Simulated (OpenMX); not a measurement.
# PtS2 (P1) in OpenMX: convergence with criterion

Aim: find how far criterion must go before the results for PtS2 settle, at PBE. This setting moves, with any that are tied to it; all else stays.

All numbers are computed with OpenMX 3.8.5; they aren't measurements. Logs are shortened: lines on timing, memory, paths and dates and some standing lists are left out, and cuts for length are marked.

### Step 1. The cell of the first run

The typed cell holds 3 atoms: a = 3.543 Å, b = 3.543 Å, c = 5.039 Å, α = 90.00°, β = 90.00°, γ = 120.00°.

The cell isn't the ideal one: atoms moved at random, drawn with an rms of 0.05 Å.

### Step 2. With criterion 1.0e-3

The input, PtS2.dat:

```
System.CurrrentDirectory             ./
System.Name                          PtS2
DATA.PATH                            ./DFT_DATA13
level.of.stdout                      1
level.of.fileout                     0
Species.Number                       2
<Definition.of.Atomic.Species
  Pt  Pt7.0-s3p2d2           Pt_PBE13
  S   S7.0-s2p2d1            S_PBE13
Definition.of.Atomic.Species>

Atoms.Number                         3
Atoms.SpeciesAndCoordinates.Unit     FRAC
<Atoms.SpeciesAndCoordinates
    1  Pt   -0.0111560000   -0.0159470000    0.0021870000   8.000  8.000
    2  S     0.6764750000    0.3295690000    0.7680190000   3.000  3.000
    3  S     0.3266990000    0.6592340000    0.2325730000   3.000  3.000
Atoms.SpeciesAndCoordinates>

Atoms.UnitVectors.Unit               Ang
<Atoms.UnitVectors
     3.5432000000    0.0000000000    0.0000000000
    -1.7716000000    3.0685012107    0.0000000000
     0.0000000000    0.0000000000    5.0388000000
Atoms.UnitVectors>

scf.XcType                           GGA-PBE
scf.SpinPolarization                 off
scf.ElectronicTemperature            580.226
scf.energycutoff                     400.0
scf.maxIter                          100
scf.EigenvalueSolver                 band
scf.Kgrid                            7 7 5
scf.Mixing.Type                      rmm-diisk
scf.Init.Mixing.Weight               0.05
scf.Min.Mixing.Weight                0.001
scf.Max.Mixing.Weight                0.3
scf.Mixing.History                   25
scf.Mixing.StartPulay                8
scf.criterion                        1.0e-3
scf.stress.tensor                    on
MD.Type                              nomd
```

Potentials or basis: OpenMX 2013 PBE set, Pt7.0-s3p2d2, S7.0-s2p2d1, grid cutoff 400 Ry.

Launch:

```sh
openmx PtS2.dat -nt 1 > PtS2.std
```

PtS2.out:

```text
Required cutoff energy (Ryd) for 3D-grids = 400.0000
      Used cutoff energy (Ryd) for 3D-grids = 380.4122, 380.4122, 391.8775
  Num. of grids of a-, b-, and c-axes = 36, 36, 60

  Num.Grid1.    36
  Num.Grid2.    36
  Num.Grid3.    60

  Cell_Volume =    369.696717264972 (Bohr^3)
  GridVol     =      0.004754330212 (Bohr^3)
  Cell vectors (bohr) of the grid cell (gtv)
    gtv_a =  0.185991031187,  0.000000000000,  0.000000000000
    gtv_b = -0.092995515594,  0.161072957885,  0.000000000000
    gtv_c =  0.000000000000,  0.000000000000,  0.158699188521
    |gtv_a| =  0.185991031187
    |gtv_b| =  0.185991031188
    |gtv_c| =  0.158699188521

***********************************************************

***********************************************************
                  SCF history at MD= 1
***********************************************************

   SCF=   1  NormRD=  1.000000000000  Uele= -20.751399412635
   SCF=   2  NormRD=  2.143630235044  Uele= -20.969122757511
   SCF=   3  NormRD=  2.093529843249  Uele= -20.992338802105
   SCF=   4  NormRD=  1.089143291694  Uele= -21.490404562691
   SCF=   5  NormRD=  0.606270528838  Uele= -21.737913610988
   SCF=   6  NormRD=  0.411813245401  Uele= -21.771636873019
   SCF=   7  NormRD=  0.289742436894  Uele= -21.770747466717
   SCF=   8  NormRD=  0.204120554562  Uele= -21.769039934051
   SCF=   9  NormRD=  0.005162645933  Uele= -21.761336414653
   SCF=  10  NormRD=  0.002508700344  Uele= -21.756955296686
   SCF=  11  NormRD=  0.001903004940  Uele= -21.758978667401
   SCF=  12  NormRD=  0.000229208613  Uele= -21.757922887665
   SCF=  13  NormRD=  0.000047414597  Uele= -21.757985279980

***********************************************************
        Total energy (Hartree) at MD = 1
***********************************************************

  Uele.        -21.757985279980

  Ukin.         41.812094275640
  UH0.       -1278.328203269107
  UH1.           0.027832093411
  Una.         -31.810738312101
  Unl.         -11.078793709734
  Uxc0.         -9.681019240833
  Uxc1.         -9.681019240833
  Ucore.      1186.087808083541
  Uhub.          0.000000000000
  Ucs.           0.000000000000
  Uzs.           0.000000000000
  Uzo.           0.000000000000
  Uef.           0.000000000000
  UvdW           0.000000000000
  Utot.       -112.652039320017

  Note:
[... 19 lines left out ...]
  (see also PRB 72, 045121(2005) for the energy contributions)

  Chemical potential (Hartree)      -0.167770992512

***********************************************************
           Eigenvalues (Hartree) of SCF KS-eq.
***********************************************************

   Chemical Potential (Hatree) =  -0.16777099251158
   Number of States            =  27.99999999999999
   Eigenvalues
              Up-spin           Down-spin

   kloop=0
   k1=  -0.42857 k2=  -0.42857 k3=  -0.40000

    1   -2.17247775630981  -2.17247775630981
    2   -2.17053282244934  -2.17053282244934
    3   -2.16257159448589  -2.16257159448589
    4   -0.68051792469052  -0.68051792469052
    5   -0.66746924862228  -0.66746924862228
    6   -0.45985804487965  -0.45985804487965
[... 23 lines left out ...]
    5   -0.67033570062450  -0.67033570062450
    6   -0.45678294069793  -0.45678294069793
[... 12 lines left out ...]
   19    0.13440245753569   0.13440245753569
   20    0.19171134923767   0.19171134923767
   [... 25 higher levels ...]

   [... 120 further k-points ...]

   kloop=122
   k1=   0.00000 k2=  -0.00000 k3=   0.00000

    1   -2.17177439628550  -2.17177439628550
    2   -2.17009014322954  -2.17009014322954
    3   -2.16233603208628  -2.16233603208628
    4   -0.75385979492490  -0.75385979492490
    5   -0.63765552152464  -0.63765552152464
    6   -0.44322738307792  -0.44322738307792
[... 12 lines left out ...]
   19    0.11217038798879   0.11217038798879
   20    0.11940746712182   0.11940746712182
   [... 25 higher levels ...]

***********************************************************
                   Mulliken populations
***********************************************************

  Total spin moment (muB)   0.000000000

                    Up spin      Down spin     Sum           Diff
      1   Pt      7.728517747  7.728517747  15.457035494   0.000000000
      2    S      3.135086298  3.135086298   6.270172596   0.000000000
      3    S      3.136395955  3.136395955   6.272791910   0.000000000

 Sum of MulP: up   =    14.00000 down          =    14.00000
              total=    28.00000 ideal(neutral)=    28.00000

  Decomposed Mulliken populations

    1   Pt          Up spin      Down spin     Sum           Diff
            multiple
  s           0    0.207296592  0.207296592   0.414593184   0.000000000
   sum over m      0.207296592  0.207296592   0.414593184   0.000000000
  s           1    0.013022607  0.013022607   0.026045214   0.000000000
   sum over m      0.013022607  0.013022607   0.026045214   0.000000000
  s           2   -0.000312153 -0.000312153  -0.000624305   0.000000000
   sum over m     -0.000312153 -0.000312153  -0.000624305   0.000000000
   sum over m+mul  0.220007046  0.220007046   0.440014093   0.000000000
  px          0    0.998000463  0.998000463   1.996000926   0.000000000
  py          0    0.997982939  0.997982939   1.995965877   0.000000000
  pz          0    0.998292660  0.998292660   1.996585319   0.000000000
   sum over m      2.994276061  2.994276061   5.988552122   0.000000000
  px          1    0.124032541  0.124032541   0.248065082   0.000000000
  py          1    0.124294738  0.124294738   0.248589476   0.000000000
  pz          1    0.106205396  0.106205396   0.212410792   0.000000000
   sum over m      0.354532675  0.354532675   0.709065350   0.000000000
   sum over m+mul  3.348808736  3.348808736   6.697617472   0.000000000
  d3z^2-r^2   0    0.939481743  0.939481743   1.878963486   0.000000000
  dx^2-y^2    0    0.825301401  0.825301401   1.650602802   0.000000000
  dxy         0    0.824826524  0.824826524   1.649653048   0.000000000
[... 42 lines left out ...]
  px          0    0.662735281  0.662735281   1.325470562   0.000000000
  py          0    0.671843799  0.671843799   1.343687598   0.000000000
  pz          0    0.726004862  0.726004862   1.452009724   0.000000000
   sum over m      2.060583942  2.060583942   4.121167884   0.000000000
  px          1    0.003146622  0.003146622   0.006293245   0.000000000
  py          1    0.003743031  0.003743031   0.007486063   0.000000000
  pz          1    0.003595046  0.003595046   0.007190092   0.000000000
   sum over m      0.010484700  0.010484700   0.020969399   0.000000000
   sum over m+mul  2.071068642  2.071068642   4.142137283   0.000000000
  d3z^2-r^2   0    0.019957078  0.019957078   0.039914157   0.000000000
  dx^2-y^2    0    0.025746443  0.025746443   0.051492886   0.000000000
  dxy         0    0.025201365  0.025201365   0.050402729   0.000000000
  dxz         0    0.024288672  0.024288672   0.048577343   0.000000000
  dyz         0    0.023322005  0.023322005   0.046644010   0.000000000
   sum over m      0.118515562  0.118515562   0.237031125   0.000000000
   sum over m+mul  0.118515562  0.118515562   0.237031125   0.000000000

***********************************************************
       xyz-coordinates (Ang) and forces (Hartree/Bohr)
***********************************************************

<coordinates.forces
  3
    1    Pt     1.76032   3.01957   0.01102   0.010612342085  0.013192425845 -0.003186531168
    2     S     1.81302   1.01128   3.86989  -0.011914071574 -0.007881347369 -0.029775272545
    3     S    -0.01034   2.02286   1.17189   0.001255038515 -0.005548466155  0.033133907428
coordinates.forces>

***********************************************************
       Fractional coordinates of the final structure
***********************************************************

     1     Pt     0.98884400000000   0.98405300000000   0.00218700000000
     2      S     0.67647500000000   0.32956900000000   0.76801900000000
     3      S     0.32669900000000   0.65923400000000   0.23257300000000
```

Wall time 56 s (1 thread of AMD EPYC 9R45 (Zen 5), shared host); peak memory 0.76 GiB.

Results:

```
Free energy            : -3065.4182 eV
Pressure               : 14.5 GPa
Largest force          : 1.729 eV/Å
Band gap on the k mesh : 0.72 eV, indirect (least direct gap 1.08 eV)
Mulliken charges       : Pt +0.54; S -0.27 e
```

### Step 3. With criterion 1.0e-4

PtS2.dat, as its differences from that of step 2:

```diff
@@ -39,3 +39,3 @@
 scf.Mixing.StartPulay                8
-scf.criterion                        1.0e-3
+scf.criterion                        1.0e-4
 scf.stress.tensor                    on
```

Potentials or basis: OpenMX 2013 PBE set, Pt7.0-s3p2d2, S7.0-s2p2d1, grid cutoff 400 Ry.

Launch:

```sh
openmx PtS2.dat -nt 1 > PtS2.std
```

It took 56 s on 1 thread of AMD EPYC 9R45 (Zen 5), shared host; peak memory 0.76 GiB.

What came out:

```yaml
Free_energy: -3065.4182 eV
Pressure: 14.5 GPa
Largest_force: 1.729 eV/Å
Band_gap_on_the_k_mesh: 0.72 eV, indirect (least direct gap 1.08 eV)
Mulliken_charges: Pt +0.54; S -0.27 e
```

### Step 4. With criterion 1.0e-5

PtS2.dat, as its differences from that of step 3:

```diff
@@ -39,3 +39,3 @@
 scf.Mixing.StartPulay                8
-scf.criterion                        1.0e-4
+scf.criterion                        1.0e-5
 scf.stress.tensor                    on
```

Launch:

```sh
openmx PtS2.dat -nt 1 > PtS2.std
```

Run time: 58 s. Hardware: 1 thread of AMD EPYC 9R45 (Zen 5), shared host; peak memory 0.75 GiB.

What came out:

```
Free energy            : -3065.4182 eV
Pressure               : 14.5 GPa
Largest force          : 1.729 eV/Å
Band gap on the k mesh : 0.72 eV, indirect (least direct gap 1.08 eV)
Mulliken charges       : Pt +0.54; S -0.27 e
```

### Step 5. With criterion 1.0e-6

PtS2.dat, as its differences from that of step 4:

```diff
@@ -39,3 +39,3 @@
 scf.Mixing.StartPulay                8
-scf.criterion                        1.0e-5
+scf.criterion                        1.0e-6
 scf.stress.tensor                    on
```

Launch:

```sh
openmx PtS2.dat -nt 1 > PtS2.std
```

Run time: 63 s. Hardware: 1 thread of AMD EPYC 9R45 (Zen 5), shared host; peak memory 0.75 GiB.

What came out:

```
Free energy            : -3065.4182 eV
Pressure               : 14.5 GPa
Largest force          : 1.729 eV/Å
Band gap on the k mesh : 0.72 eV, indirect (least direct gap 1.08 eV)
Mulliken charges       : Pt +0.54; S -0.27 e
```

### Step 6. With criterion 1.0e-7

PtS2.dat, as its differences from that of step 5:

```diff
@@ -39,3 +39,3 @@
 scf.Mixing.StartPulay                8
-scf.criterion                        1.0e-6
+scf.criterion                        1.0e-7
 scf.stress.tensor                    on
```

Potentials or basis: OpenMX 2013 PBE set, Pt7.0-s3p2d2, S7.0-s2p2d1, grid cutoff 400 Ry.

Launch:

```sh
openmx PtS2.dat -nt 1 > PtS2.std
```

Wall time 64 s (1 thread of AMD EPYC 9R45 (Zen 5), shared host); peak memory 0.75 GiB.

Results:

* Free energy: -3065.4182 eV
* Pressure: 14.5 GPa
* Largest force: 1.729 eV/Å
* Band gap on the k mesh: 0.72 eV, indirect (least direct gap 1.08 eV)
* Mulliken charges: Pt +0.54; S -0.27 e

### Step 7. With criterion 1.0e-8

PtS2.dat, as its differences from that of step 6:

```diff
@@ -39,3 +39,3 @@
 scf.Mixing.StartPulay                8
-scf.criterion                        1.0e-7
+scf.criterion                        1.0e-8
 scf.stress.tensor                    on
```

Launch:

```sh
openmx PtS2.dat -nt 1 > PtS2.std
```

Wall time 68 s (1 thread of AMD EPYC 9R45 (Zen 5), shared host); peak memory 0.76 GiB.

Results:

```
Free energy            : -3065.4182 eV
Pressure               : 14.5 GPa
Largest force          : 1.729 eV/Å
Band gap on the k mesh : 0.72 eV, indirect (least direct gap 1.08 eV)
Mulliken charges       : Pt +0.54; S -0.27 e
```

### Step 8. With criterion 1.0e-9

PtS2.dat, as its differences from that of step 7:

```diff
@@ -39,3 +39,3 @@
 scf.Mixing.StartPulay                8
-scf.criterion                        1.0e-8
+scf.criterion                        1.0e-9
 scf.stress.tensor                    on
```

Launch:

```sh
openmx PtS2.dat -nt 1 > PtS2.std
```

Wall time 70 s (1 thread of AMD EPYC 9R45 (Zen 5), shared host); peak memory 0.75 GiB.

Results:

- Free energy: -3065.4182 eV
- Pressure: 14.5 GPa
- Largest force: 1.729 eV/Å
- Band gap on the k mesh: 0.72 eV, indirect (least direct gap 1.08 eV)
- Mulliken charges: Pt +0.54; S -0.27 e

### Step 9. With criterion 1.0e-10

PtS2.dat, as its differences from that of step 8:

```diff
@@ -39,3 +39,3 @@
 scf.Mixing.StartPulay                8
-scf.criterion                        1.0e-9
+scf.criterion                        1.0e-10
 scf.stress.tensor                    on
```

Potentials or basis: OpenMX 2013 PBE set, Pt7.0-s3p2d2, S7.0-s2p2d1, grid cutoff 400 Ry.

Launch:

```sh
openmx PtS2.dat -nt 1 > PtS2.std
```

It took 72 s on 1 thread of AMD EPYC 9R45 (Zen 5), shared host; peak memory 0.75 GiB.

Results (log left out):

- Free energy: -3065.4182 eV
- Pressure: 14.5 GPa
- Largest force: 1.729 eV/Å
- Band gap on the k mesh: 0.72 eV, indirect (least direct gap 1.08 eV)
- Mulliken charges: Pt +0.54; S -0.27 e

### Step 10. Result

```tsv
criterion	energy less the tightest run, at zero smearing (meV/atom)	SCF cycles	CPU time (s)	peak memory (GiB)
1.0e-3	0.01	13	56	0.76
1.0e-4	0.01	13	56	0.76
1.0e-5	0.01	14	58	0.75
1.0e-6	0.00	17	63	0.75
1.0e-7	0.00	18	64	0.75
1.0e-8	0.00	19	68	0.76
1.0e-9	0.00	20	70	0.75
1.0e-10	0.00	21	72	0.75
```

Against the tightest run, the energy stays within 1 meV/atom from 1.0e-3 on. The tightest run that finished is the yardstick and may itself not be fully converged.

Caveats: spin-orbit coupling is left out, which moves the levels of the heavy elements; an odd mesh through Γ misses points on the zone boundary, where band edges often lie; the basis of atomic orbitals isn't converged, which shifts pressures, moduli and gaps.
